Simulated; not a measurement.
CaBr2 with iodine replacing Br: Gradients around a point defect

Defect: iodine replacing Br, neutral cell, 36 atoms; a supercell of CaBr2 (rutile type, P4_2/mnm) built from a computed structure from the Materials Project (it need not be an observed phase), with the ions relaxed around the defect (PBE).

Space group Pmm2 (No. 25); a = 9.6281, b = 13.1396, c = 9.6281 Å.

```
site  Wyckoff  site symmetry       x       y       z
 Ca1       2g            m..  0.0000  0.8332  0.9994
 Ca3       1b            mm2  0.0000  0.5000  0.0019
 Ca4       2h            m..  0.5000  0.8259  0.5081
 Ca6       1d            mm2  0.5000  0.5000  0.4997
 Ca7       1c            mm2  0.5000  0.0000  0.9813
 Ca8       2h            m..  0.5000  0.3336  0.0030
Ca10       1a            mm2  0.0000  0.0000  0.5003
Ca11       2g            m..  0.0000  0.3337  0.5011
   I       1c            mm2  0.5000  0.0000  0.2958
Br14       2h            m..  0.5000  0.3344  0.3042
Br16       1a            mm2  0.0000  0.0000  0.8023
Br17       2g            m..  0.0000  0.3344  0.8034
Br19       4i              1  0.6978  0.8324  0.9927
Br21       2f            .m.  0.6978  0.5000  0.0035
Br22       4i              1  0.1973  0.8323  0.5035
Br24       2f            .m.  0.1978  0.5000  0.5002
Br31       1c            mm2  0.5000  0.0000  0.6896
Br32       2h            m..  0.5000  0.3384  0.7020
Br34       1a            mm2  0.0000  0.0000  0.1976
Br35       2g            m..  0.0000  0.3327  0.1985
```

One atom of each set is listed; the run and its k-mesh use a cell of 36 atoms with edges of 9.63, 9.63, 13.14 Å.

Method: Kohn–Sham DFT, PBE, plane waves and PAW, scalar-relativistic, 420 eV cutoff, Γ-centred 2×2×2 k-points, Fermi–Dirac smearing 0.01 eV.

Conventions: |V_zz| ≥ |V_yy| ≥ |V_xx|, η = (V_xx − V_yy)/V_zz, C_Q = eQV_zz/h.

Moments used: Q(127I) = -688.2 mb; Q(43Ca) = -40.80 mb; Q(79Br) = 308.7 mb.

The last gradient column comes from a run on the pure host: its own cell of 6 atoms at the same lattice, PBE, 5×5×8 k-points, ions relaxed with PBE. Small differences can come from the two k-meshes.

(1) List the sites by distance from the defect with their parameters.

Results:

(1) The run is not spin-polarised.

```csv
site,atoms alike,distance (Å),V_zz (10²¹ V/m²),η,C_Q (MHz),V_zz (η) in the pure host
I,1,0.00,-17.69,0.38,294,Br -12.35 (0.50)
Ca7,1,3.03,0.89,0.72,-0.879,-0.63 (0.24)
Ca4,2,3.07,-0.80,0.15,0.788,-0.63 (0.24)
Br31,1,3.79,-11.46,0.14,-85.6,-12.35 (0.50)
Br19,4,4.12,-12.31,0.50,-91.9,-12.35 (0.50)
Br22,4,4.17,-12.32,0.49,-92.0,-12.35 (0.50)
Br17,2,8.06,-12.38,0.49,-92.4,-12.35 (0.50)
Ca3,1,8.62,-0.65,0.17,0.639,-0.63 (0.24)
```

The nearest sites are listed, then the nearest (where missing) and the farthest of each element: 8 of 20 sites, with |V_zz| up to 12.39 on the others.

Against the pure host, among the host's own atoms, the gradient tensor moves most on Br31 at 3.79 Å, by 2.73 along its most changed direction (V_zz from -12.35 to -11.46); on Ca3, the farthest listed (8.62 Å), it moves by 0.03. On Ca7 the largest value lies along another axis than in the host, so the two V_zz can't be compared directly.

The impurity has 3 Ca at 3.03–3.07 Å.

The defect repeats with the cell of 36 atoms, so it feels its images. Br17 and Ca3 lie about as near to a second image as to the first, so V_zz and η there (zeros too) aren't those beside a lone defect. The relaxation keeps the site symmetry mm2 of the start, so the impurity can move only along its axis; a start off the site could end lower. Without spin–orbit coupling the gradients at and beside I can be off by some per cent, at some sites by more.

The relaxation (3 steps) took 85 s of wall time (5.2 min of CPU time) and 4.9 GiB at its peak, on 4 threads of Intel Xeon Platinum 8488C (Sapphire Rapids) (x86_64; 64 cores open to the job, memory cap 8.0 GiB, no GPU), a shared host with a load of 0.6 a core.
